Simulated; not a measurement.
InGaN2: the effect of functional

The system is InGaN2.

```
In Ga N
1.0
     3.39929    0.00000    0.00000
    -1.69964    2.94387    0.00000
     0.00000    0.00000    5.55161
In Ga N
1 1 2
Direct
  0.00000 0.00000 0.99840
  0.66667 0.33333 0.49536
  0.00000 0.00000 0.60222
  0.66667 0.33333 0.14562
```

The cell comes from a database or a generator and needn't be the stable form of this composition.

Alike in all runs:

* Program: an electronic-structure code
* Task: band structure
* Potentials or basis: all-electron LAPW, scalar-relativistic
* Basis error allowed: 0.002 eV/atom
* k mesh: 9 × 9 × 5
* Occupations: fermi-dirac, width 0.05 eV
* Spin: no spin polarisation

**Question.** One run gave: gap on the mesh 0.19 eV; pressure -5.2 GPa; largest force 0.06 eV/Å. Which functional did it use?
A. r2SCAN
B. LDA
C. PBEsol

**Answer.** C.

| functional | cutoff | gap on the mesh (eV) | pressure (GPa) | largest force (eV/Å) |
| --- | --- | --- | --- | --- |
| PBEsol | 393 eV | 0.19 | -5.2 | 0.06 |
| LDA | 394 eV | 0.22 | -9.3 | 0.07 |
| r2SCAN | 393 eV | 0.56 | -4.8 | 0.06 |

Caveats: spin-orbit coupling is left out, which moves the levels of the heavy elements.

A k mesh can miss the band edges.

Not every run made on this cell is shown here.

Wall times with 4 atoms in the input: LDA band structure, 37 s; PBEsol band structure, 38 s; r2SCAN band structure, 40 s. They ran on 2 threads of AMD EPYC 7R43 (Zen 3). Launch command: `dft run input.yaml --threads 2 --pin off --max-ram 8192MiB --backend cpu --events-out ev --progress --plain --runs-dir out`. This isn't a like-for-like benchmark. The hosts were shared, and the program was a development build.
